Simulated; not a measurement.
CdPbS$_{2}$ under strains and displacements

The calculation used DFT PBEsol, scalar-relativistic, plane waves, PAW.

Plane waves to 420 eV, a k mesh through Γ of 10×10×8 on the computed 4-atom cell and Gaussian smearing (0.10 eV); no spin polarisation.

Reference cell:

```yaml
crystal:
  lattice:
    - [4.09158, 0.00000, 0.00000]
    - [0.00000, 4.09158, 0.00000]
    - [0.00000, 0.00000, 5.79443]
  atoms:
    - { symbol: Cd, position: [0.00000, 0.00000, 0.00000] }
    - { symbol: Pb, position: [0.50000, 0.50000, 0.50000] }
    - { symbol: S, position: [0.00000, 0.00000, 0.50000] }
    - { symbol: S, position: [0.50000, 0.50000, 0.00000] }
```

Each variant moves atoms of this cell by the vectors given, if any (Å), and then applies a symmetric strain (tensor components, Cartesian axes). The reference cell isn't relaxed at this level. Energies are per atom at zero smearing, counted from the lowest variant. Pressure is positive in compression.

1. strain (xx yy zz yz xz xy, %) -2.91 -2.56 -4.23 0.55 0.00 0.00; moves: Cd1 (-0.083, 0.000, 0.000); Pb2 (0.096, 0.000, 0.000); S3 (0.102, 0.000, 0.000); S4 (-0.116, 0.000, 0.000)
2. strain (xx yy zz yz xz xy, %) 2.42 2.42 3.92 0.00 0.00 0.00
3. strain (xx yy zz yz xz xy, %) 3.49 3.49 6.49 0.00 0.00 0.00

```tsv
variant	ΔE (meV/atom)	P (GPa)	largest force (eV/Å)	gap on mesh (eV)	space group
1	0.0	2.40	0.17	0	P2
2	?	?	?	?	?
3	145.0	-8.29	0.00	0	P4/mmm
```

**Question.** Give the withheld rows.

**Answer.**
```json
{"variant": "2", "ΔE (meV/atom)": "84.7", "P (GPa)": "-7.12", "largest force (eV/Å)": "0.00", "gap on mesh (eV)": "0", "space group": "P4/mmm"}
```

Spin-orbit coupling is left out, which matters for the bands of heavy elements.

Run times: 3 timed runs behind this (PBEsol single point; inputs of 4 atoms) needed 14 to 48 s of wall time each, on one thread (processor not recorded). The program was a development build.
